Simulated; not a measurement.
# TiMo: equation of state with PBEsol

TiMo:

```
Mo Ti
1.0
     1.59357   -2.36042    0.00000
     1.59357    2.36042    0.00000
     0.00000    0.00000    4.25072
Mo Ti
1 1
Cartesian
  0.0000 0.0000 0.0000
  1.5936 0.0000 2.1254
```

The cell comes from a database or a generator and needn't be the stable form of this composition.

```
Program             : unnamed code
Task                : equation of state
Functional          : PBEsol
Potentials or basis : all-electron LAPW, scalar-relativistic
Basis error allowed : 0.0005 eV/atom
k mesh              : 10 × 10 × 6
Occupations         : fermi-dirac, width 0.05 eV
Spin                : no spin polarisation
```

```json
{
 "Equilibrium volume": "15.40 Å³/atom",
 "Bulk modulus at fixed shape and positions": "188 GPa",
 "Pressure derivative of the bulk modulus": "3.8"
}
```

Energy against volume, from the lowest point:
| volume (Å³/atom) | energy (meV/atom) |
| --- | --- |
| 15.030 | 5.21 |
| 15.350 | 0.00 |
| 15.669 | 2.71 |
| 15.989 | 12.57 |
| 16.309 | 28.93 |
| 16.629 | 51.15 |
| 16.948 | 78.69 |

All runs of the series together: 3.1 min on 1 thread of AMD EPYC 7R43 64-Core Processor (Zen 3) (shared host).

Caveat: the cell was scaled at fixed shape and fractional positions, which overstates the stiffness of a crystal with free parameters, most of all of layers and chains.
